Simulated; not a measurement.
# YbS (Fm-3m): further runs

One crystal, YbS, is run at these levels: PBEsol; tasks: single point.

Everything below comes from runs of the program. Logs are shortened: lines on timing, memory, paths and dates and some standing lists are left out, and cuts for length are marked.

### 1 Starting point

It takes space group Fm-3m (No. 225, cubic). Conventional cell: a = 5.677 Å, b = 5.677 Å, c = 5.677 Å, α = 90.00°, β = 90.00°, γ = 90.00°. Yb (site symmetry m-3m) has 6 S at 2.84 Å as nearest neighbours. Around S (site symmetry m-3m) lie 6 Yb at 2.84 Å.

### 2 Single point, PBEsol, collinear spin, program default start

Contents of input.yaml:

```yaml
crystal:
  lattice:
    - [0.0, 2.8385, 2.8385]
    - [2.8385, 0.0, 2.8385]
    - [2.8385, 2.8385, 0.0]
  atoms:
    - { symbol: Yb, position: [0.5, 0.5, 0.5] }
    - { symbol: S, position: [0.0, 0.0, 0.0] }
hamiltonian:
  xc: pbesol
  pseudopotentials: { kind: paw }
magnetization:
  spin_polarized: true
  initial_magnetization: 0.0
  spin_locking: { lock_magnetization: hard }
kpoints:
  mp_grid: { grid: [7, 7, 7] }
scf:
  occupations: { method: fermi_dirac, width: 0.05 }
  lower_state_search: "off"
output:
  forces: true
  stress: true
  eigenvalues: true
```

Potentials or basis: built-in PAW.

On the command line:

```sh
> dft run input.yaml --threads 2 --pin off --max-ram 5632MiB --backend cpu --events-out ev --progress --plain --runs-dir out
```

Output:

```text
Warning: output.stress: scf.convergence.dr2_threshold = 1e-7 eV (the SCF's general default) is looser than the 2e-10 eV advised for a printed stress (1e-10 eV for each atom of the cell: 2). What an SCF threshold leaves in a stress goes as its square root, and in the free energy as the threshold itself, and one threshold admits the most on a small cell: of the crystals measured, under no hybrid functional and no lock of the moments, on runs that ended without the residual-converged pass, on stresses that held no estimate of that error, the worst erred by over 100 MPa in a component at 1e-7 eV an atom and by under 5 at 1e-10. Set scf.convergence.dr2_threshold to 2e-10 eV or tighter. The threshold is an SCF's pass mark: one that does not reach it within its budget of iterations ends unconverged, or closes short of it on a stop that the run arms, and scf.convergence.dr2_threshold's page says what that costs each kind of run
Warning: RAYON_NUM_THREADS=2 ignored (pool sized by the plan → 2); use --threads N
Engine: dft, aarch64-unknown-linux-gnu
Pseudopotentials: kind: paw
Pseudopotential: Yb, paw, valence charge 24, recommended cutoff 420 eV (normal), Yb.paw
Pseudopotential: S, paw, valence charge 6, recommended cutoff 420 eV (normal), S.paw
Functional definition: PBEsol
  exchange = pbesol_x
  correlation = pbesol_c
Crystal: 2 atoms, lattice volume = 45.740 Å³
Basis set: ecut = 420 eV, 893 PW (Γ), exchange–correlation on 54×54×54 points (8 copies of the dense FFT grid, shifted against one another)
Bands: 19, of which v1, the nominal top of the filled ones, is band 15 counted from 1 (14 counted from 0)
Symmetry: 48 space group operations
Space group: Fm-3m (ITA 225), of the structure as read, at distance tolerance 3.6e-5 Å
k-points: 20 of 343
Non-local potential: Yb, projectors of the file, l = 0: 3, l = 1: 2, l = 2: 2, l = 3: 3
Non-local potential: S, projectors of the file, l = 0: 2, l = 1: 2, l = 2: 2
PAW form: soft (Blöchl's): semilocal exchange-correlation on the pseudo side does not see the compensation charge
PAW frozen core: Yb, regenerated for the run's functional, and the local potential with it (the file was generated under x = pbe(κ = 0.804, μ = 0.2195149727645171), c = pbe(β = 0.06672455060314922))
PAW frozen core: S, regenerated for the run's functional, and the local potential with it (the file was generated under x = pbe(κ = 0.804, μ = 0.2195149727645171), c = pbe(β = 0.06672455060314922))
PAW one-centre angular grid: Yb, 590 points (default); XC on 64 Gauss nodes
PAW one-centre angular grid: S, 110 points (default); XC on 64 Gauss nodes
Initial density: superposition of atomic densities (chi_scale 0.1, normalization cell)
Initial wavefunctions: pseudopotential atomic-orbital guess
Functional: x = pbesol(κ = 0.804, μ = 0.12345679012345678), c = pbesol(β = 0.046)
iter 1 solved again at ethr=2.34e-3 eV; its pass at ethr=3.10e-3 eV (dr2=7.02e-1 eV) is discarded
SCF iter   1: F=—  HF=-14565.935408 eV  |F-HF|=—  |Δ(HF+E_count)|=         —  Δρ=1.51e-2 (↑1.51e-2 ↓1.51e-2)  dr2=7.02e-1  dr2_m=0.00e0  M=0.000 μB ∫|m|=0.000 μB  β_m=0.30  ethr=2.34e-3  ⟨swp⟩=1.0  Hψ=2379  notcnv=0
preconditioner: auto → none  [insulator: Δε(μ)=0.273 eV  Ē_g=10.589 eV  σ=0.050 eV  W_gap=0.85  n_scr=14 (ndim 8)  ℏωp=29.1 eV  f_vac=0.000  D(μ)=0.78/eV (n_scr^D=0)  ε∞_Penn≈8.5]
SCF iter   2: F=—  HF=-14565.763146 eV  |F-HF|=—  |Δ(HF+E_count)|=   1.72e-1  Δρ=7.69e-3 (↑7.69e-3 ↓7.69e-3)  dr2=1.30e-1  dr2_m=0.00e0  M=0.000 μB ∫|m|=0.000 μB  β_m=0.37  ethr=2.34e-3  ⟨swp⟩=2.1  Hψ=667  notcnv=0
preconditioner: auto → Kerker (q_TF=auto, 2.543 Å⁻¹)  [metal: Δε(μ)=0.107 eV  Ē_g=10.466 eV  σ=0.050 eV  W_gap=0.49  n_scr=14 (ndim 8)  ℏωp=29.1 eV  f_vac=0.000  D(μ)=1.19/eV (n_scr^D=8)]
spin=Collinear: Kerker preconditioning applied to the charge; magnetization (m = ρ↑ − ρ↓) channel mixes plain (no charge-response kernel on spin).
SCF iter   3: F=—  HF=-14565.782336 eV  |F-HF|=—  |Δ(HF+E_count)|=   1.92e-2  Δρ=1.14e-2 (↑1.14e-2 ↓1.14e-2)  dr2=1.97e-1  dr2_m=0.00e0  M=0.000 μB ∫|m|=0.000 μB  β_m=0.28  ethr=4.32e-4  ⟨swp⟩=2.9  Hψ=823  notcnv=0  recentre
SCF iter   4: F=—  HF=-14565.751036 eV  |F-HF|=—  |Δ(HF+E_count)|=   3.13e-2  Δρ=4.50e-3 (↑4.50e-3 ↓4.50e-3)  dr2=2.97e-2  dr2_m=0.00e0  M=0.000 μB ∫|m|=0.000 μB  β_m=0.64  ethr=4.32e-4  ⟨swp⟩=2.6  Hψ=621  notcnv=0
SCF iter   5: F=—  HF=-14565.749867 eV  |F-HF|=—  |Δ(HF+E_count)|=   1.17e-3  Δρ=1.98e-3 (↑1.98e-3 ↓1.98e-3)  dr2=4.36e-3  dr2_m=0.00e0  M=0.000 μB ∫|m|=0.000 μB  β_m=0.57  ethr=9.92e-5  ⟨swp⟩=3.0  Hψ=902  notcnv=0
SCF iter   6: F=—  HF=-14565.751266 eV  |F-HF|=—  |Δ(HF+E_count)|=   1.40e-3  Δρ=1.79e-3 (↑1.79e-3 ↓1.79e-3)  dr2=4.01e-3  dr2_m=0.00e0  M=0.000 μB ∫|m|=0.000 μB  β_m=0.78  ethr=1.45e-5  ⟨swp⟩=1.0  Hψ=380  notcnv=0
SCF iter   7: F=—  HF=-14565.751523 eV  |F-HF|=—  |Δ(HF+E_count)|=   2.57e-4  Δρ=4.74e-4 (↑4.74e-4 ↓4.74e-4)  dr2=3.46e-4  dr2_m=0.00e0  M=0.000 μB ∫|m|=0.000 μB  β_m=0.89  ethr=1.34e-5  ⟨swp⟩=1.0  Hψ=380  notcnv=0
SCF iter   8: F=—  HF=-14565.751493 eV  |F-HF|=—  |Δ(HF+E_count)|=   3.02e-5  Δρ=1.97e-4 (↑1.97e-4 ↓1.97e-4)  dr2=6.16e-5  dr2_m=0.00e0  M=0.000 μB ∫|m|=0.000 μB  β_m=0.94  ethr=1.15e-6  ⟨swp⟩=2.2  Hψ=629  notcnv=0
SCF iter   9: F=—  HF=-14565.751487 eV  |F-HF|=—  |Δ(HF+E_count)|=   6.10e-6  Δρ=6.54e-5 (↑6.54e-5 ↓6.54e-5)  dr2=7.40e-6  dr2_m=0.00e0  M=0.000 μB ∫|m|=0.000 μB  β_m=0.97  ethr=2.05e-7  ⟨swp⟩=1.1  Hψ=381  notcnv=0
SCF iter  10: F=—  HF=-14565.751486 eV  |F-HF|=—  |Δ(HF+E_count)|=   6.98e-7  Δρ=1.16e-5 (↑1.16e-5 ↓1.16e-5)  dr2=2.49e-7  dr2_m=0.00e0  M=0.000 μB ∫|m|=0.000 μB  β_m=0.99  ethr=2.47e-8  ⟨swp⟩=1.7  Hψ=420  notcnv=0
SCF iter  11: F=-14565.751486 eV  HF=-14565.751486 eV  |F-HF|=5.45e-9  |Δ(HF+E_count)|=   2.43e-8  Δρ=1.22e-6 (↑1.22e-6 ↓1.22e-6)  dr2=2.41e-9  dr2_m=0.00e0  M=0.000 μB ∫|m|=0.000 μB  ethr=3.33e-10  ⟨swp⟩=5.5  Hψ=1717  notcnv=0
SCF 1 converged in 11 iterations: F = -14565.751486 eV  dr2 = 2.41e-9
SCF converged after 11 iterations
Stability checked in part: among states of this total moment the steps that led to this state did not find it unstable. No probe was made; neither looks for a lower state of another moment (fixed_total_moment; see scf.lower_state_search)
Magnetization: 0.0000 μB (15.0000 up, 15.0000 down)
Absolute magnetization: 0.0000 μB (∫|ρ↑−ρ↓|)
Spin contamination: 0.0000 ħ² per cell (⟨S²⟩ above its minimum at these occupations)
Per-site moments (μB) at R_I (Å): [(0.0, 1.1708812499999999), (0.0, 1.1708812499999999)]
Free energy (F): -14565.751486 eV
Harris-Foulkes:  -14565.751486 eV  (|F-HF|=5.45e-9)
Internal energy: -14565.739404 eV  (E = F + TS)
E sigma→0 (E₀):  -14565.745445 eV
Entropy (-TS):   -0.012082 eV (-6.041 meV/atom)
Fermi energy:    11.949433 (↑ 11.949433, ↓ 11.949433) eV
--- Per-component energies (eV) ---
  E_band       = 54.570830
  E_kinetic    = 463.637812
  E_local      = -6341.981477  (includes V_loc(G=0)·N_el)
  E_nonlocal   = 581.972185
  E_hartree    = 2766.330349
  E_xc         = -259.794988
  E_vxc        = -292.305688  (∫ρ·V_xc dr)
  E_paw        = -7820.453013  (= ΣΔE_a)
  E_vpaw       = 110.592292  (= ΣTr[D̂ρ^β])
  E_aug_tail   = 0.000004  (compensation charges beyond the density's cutoff)
  E_ewald      = -3956.641420
  E_core_change = 1.191143  (= ΣΔE_core)
  E_smearing   = -0.012082  (= −TS)
  E_closure    = -0.000000  (closes the sum)
  Σ components = -14565.751486   (vs F -14565.751486, Δ=0.00e0)
--- Forces (eV/Å), atoms counted from 1 ---
  atom   1  Yb     0.00000000    -0.00000000     0.00000000
  atom   2  S     -0.00000000     0.00000000    -0.00000000
  max |Σ_I F_I| component: 1.36e-28 eV/Å
--- Stress (GPa, compression-positive) ---
       -6.257877      -0.000000      -0.000000
       -0.000000      -6.257877      -0.000000
        0.000000       0.000000      -6.257877
  P = ⅓ Tr σ = -6.2579 GPa (-62.579 kbar)
--- Band table (eV; the first three rows and the last of 40) ---
  k-point 0 ↑: bands = ["-39.5905", "-11.9312", "-11.9312", "-11.9312", "-2.1750", "9.1173", "9.1173", "9.1173", "11.5416", "11.6541", "11.6541", "11.6541", "11.8959", "11.8959", "11.8959", "12.8163", "13.5071", "13.5071", "13.5071"]
  k-point 1 ↑: bands = ["-39.5893", "-11.9760", "-11.9349", "-11.9349", "-1.9966", "8.2370", "8.8393", "8.8393", "11.5362", "11.6288", "11.6288", "11.6547", "11.7368", "11.7743", "11.7743", "13.3548", "13.9159", "13.9159", "14.1942"]
  k-point 2 ↑: bands = ["-39.5868", "-12.0739", "-11.9433", "-11.9433", "-1.5674", "6.8396", "8.3226", "8.3226", "11.5191", "11.5863", "11.5863", "11.6540", "11.6560", "11.6577", "11.6577", "13.7478", "14.9424", "14.9424", "15.9638"]
  k-point 19 ↓: bands = ["-39.5828", "-12.0612", "-12.0604", "-11.9951", "-1.2959", "7.1622", "7.5230", "7.9259", "11.5397", "11.5600", "11.5922", "11.6011", "11.6168", "11.6411", "11.6701", "13.8242", "15.0588", "15.5870", "17.1617"]
```

It took 1 s on 2 threads of Arm Neoverse V2, shared host; peak memory 0.31 GiB.

What came out:

```yaml
Free_energy: -14565.7515 eV
Pressure: -6.3 GPa
Net_moment: 0.00 μB per cell
Absolute_moment: 0.00 μB per cell
```

Caveat: spin-orbit coupling is left out, which moves the levels of the heavy elements; the total moment is fixed, so each spin has its own Fermi level; without U or exact exchange the f levels are misplaced, which can shift volumes; the PAW data sets come from PBE, with cores solved anew for the run's functional, which leaves a small shift of forces and pressure; the thresholds are loose for stress.

### 3 Single point, PBEsol, collinear spin, ferromagnetic start

input.yaml, as its differences from that of step 2:

```diff
@@ -6,3 +6,3 @@
   atoms:
-    - { symbol: Yb, position: [0.5, 0.5, 0.5] }
+    - { symbol: Yb, position: [0.5, 0.5, 0.5], spin: 0.2 }
     - { symbol: S, position: [0.0, 0.0, 0.0] }
@@ -13,3 +13,3 @@
   spin_polarized: true
-  initial_magnetization: 0.0
+  initial_magnetization: 0.2
   spin_locking: { lock_magnetization: hard }
```

Potentials or basis: built-in PAW.

On the command line:

```sh
> dft run input.yaml --threads 2 --pin off --max-ram 5632MiB --backend cpu --events-out ev --progress --plain --runs-dir out
```

Output:

```text
Warning: output.stress: scf.convergence.dr2_threshold = 1e-7 eV (the SCF's general default) is looser than the 2e-10 eV advised for a printed stress (1e-10 eV for each atom of the cell: 2). What an SCF threshold leaves in a stress goes as its square root, and in the free energy as the threshold itself, and one threshold admits the most on a small cell: of the crystals measured, under no hybrid functional and no lock of the moments, on runs that ended without the residual-converged pass, on stresses that held no estimate of that error, the worst erred by over 100 MPa in a component at 1e-7 eV an atom and by under 5 at 1e-10. Set scf.convergence.dr2_threshold to 2e-10 eV or tighter. The threshold is an SCF's pass mark: one that does not reach it within its budget of iterations ends unconverged, or closes short of it on a stop that the run arms, and scf.convergence.dr2_threshold's page says what that costs each kind of run
Warning: RAYON_NUM_THREADS=2 ignored (pool sized by the plan → 2); use --threads N
[... 7 set-up lines as earlier in the session ...]
Crystal: 2 atoms, lattice volume = 45.740 Å³
Basis set: ecut = 420 eV, 893 PW (Γ), exchange–correlation on 54×54×54 points (8 copies of the dense FFT grid, shifted against one another)
Bands: 20, of which v1, the nominal top of the filled ones, is band 15 counted from 1 (14 counted from 0)
[... 2 set-up lines as earlier in the session ...]
Magnetic group: BNS 225.116 (UNI 1618), of the structure as read, at distance tolerance 3.6e-5 Å
k-points: 20 of 343
[... 40 lines left out ...]
Fermi energy:    12.018733 (↑ 12.272715, ↓ 11.764750) eV
--- Per-component energies (eV) ---
  E_band       = 51.950701
  E_kinetic    = 463.930991
  E_local      = -6337.973798  (includes V_loc(G=0)·N_el)
  E_nonlocal   = 580.149858
  E_hartree    = 2762.921328
  E_xc         = -259.995902
  E_vxc        = -292.567389  (∫ρ·V_xc dr)
  E_paw        = -7819.282538  (= ΣΔE_a)
  E_vpaw       = 112.565840  (= ΣTr[D̂ρ^β])
  E_aug_tail   = 0.000004  (compensation charges beyond the density's cutoff)
  E_ewald      = -3956.641420
  E_core_change = 1.191143  (= ΣΔE_core)
  E_smearing   = -0.026495  (= −TS)
  E_closure    = -0.000000  (closes the sum)
  Σ components = -14565.726828   (vs F -14565.726828, Δ=0.00e0)
--- Forces (eV/Å), atoms counted from 1 ---
  atom   1  Yb     0.00000000    -0.00000000     0.00000000
  atom   2  S     -0.00000000     0.00000000     0.00000000
  max |Σ_I F_I| component: 1.37e-28 eV/Å
--- Stress (GPa, compression-positive) ---
       -6.470513       0.000000      -0.000000
        0.000000      -6.470513      -0.000000
       -0.000000      -0.000000      -6.470513
  P = ⅓ Tr σ = -6.4705 GPa (-64.705 kbar)
--- Band table (eV; the first three rows and the last of 40) ---
  k-point 0 ↑: bands = ["-39.7215", "-12.0362", "-12.0362", "-12.0362", "-2.1774", "9.1021", "9.1021", "9.1021", "11.3482", "11.4569", "11.4569", "11.4569", "11.7033", "11.7033", "11.7033", "12.7796", "13.4657", "13.4657", "13.4657", "14.4280"]
  k-point 1 ↑: bands = ["-39.7204", "-12.0804", "-12.0399", "-12.0399", "-1.9991", "8.2245", "8.8283", "8.8283", "11.3446", "11.4333", "11.4333", "11.4574", "11.5375", "11.5773", "11.5773", "13.3122", "13.8722", "13.8722", "14.1580", "15.1580"]
  k-point 2 ↑: bands = ["-39.7179", "-12.1769", "-12.0482", "-12.0482", "-1.5699", "6.8258", "8.3154", "8.3154", "11.3283", "11.3922", "11.3922", "11.4523", "11.4546", "11.4546", "11.4587", "13.6971", "14.8957", "14.8957", "15.9315", "16.8331"]
  k-point 19 ↓: bands = ["-39.6498", "-12.1131", "-12.1122", "-12.0477", "-1.2883", "7.1749", "7.5370", "7.9357", "11.4545", "11.4720", "11.5009", "11.5099", "11.5271", "11.5539", "11.5768", "13.8347", "15.0687", "15.5868", "17.1466", "17.6169"]
```

Wall time 1.9 s (2 threads of Arm Neoverse V2, shared host); peak memory 0.31 GiB.

What came out:

```yaml
Free_energy: -14565.7268 eV
Pressure: -6.5 GPa
Net_moment: 0.20 μB per cell
Absolute_moment: 0.20 μB per cell
Site_moments: Yb +0.15; S +0.00 μB
```

Caveat: spin-orbit coupling is left out, which moves the levels of the heavy elements; the total moment is fixed, so each spin has its own Fermi level; without U or exact exchange the f levels are misplaced, which can shift volumes; the PAW data sets come from PBE, with cores solved anew for the run's functional, which leaves a small shift of forces and pressure; the thresholds are loose for stress. The state reached can hang on the start; a lower one may exist.
